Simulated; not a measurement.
PtS: equation of state with r2SCAN

The system is PtS.

```
Pt S
1.0
     3.49446    0.00000    0.00000
     0.00000    3.49446    0.00000
     0.00000    0.00000    6.11629
Pt S
2 2
Direct
  0.00000 0.50000 0.00000
  0.50000 0.00000 0.50000
  0.00000 0.00000 0.25000
  0.00000 0.00000 0.75000
```

The cell comes from a database or a generator and needn't be the stable form of this composition.

```yaml
Program: an electronic-structure code
Task: equation of state
Functional: r2SCAN
Potentials_or_basis: built-in PAW
Cutoff: 500 eV
Density_cutoff: 2000 eV
k_mesh: 8 × 8 × 5
Occupations: fermi-dirac, width 0.05 eV
Spin: no spin polarisation
```

- Equilibrium volume: 18.66 Å³/atom
- Bulk modulus at fixed shape and positions: 153 GPa
- Pressure derivative of the bulk modulus: 5.0

Energy against volume, from the lowest point:
| volume (Å³/atom) | energy (meV/atom) |
| --- | --- |
| 17.552 | 35.75 |
| 17.925 | 15.11 |
| 18.298 | 3.53 |
| 18.672 | 0.00 |
| 19.045 | 3.59 |
| 19.419 | 13.51 |
| 19.792 | 29.03 |

All runs of the series together: 120 s on 2 threads of Intel(R) Xeon(R) Processor @ 2.50GHz (Skylake/Cascade Lake), with other jobs on the host.

Caveat: the cell was scaled at fixed shape and fractional positions, which overstates the stiffness of a crystal with free parameters, most of all of layers and chains; the PAW data sets were made with another functional, which shifts forces and pressure a little. The run has no spin-orbit coupling, so splittings on Pt are missing.
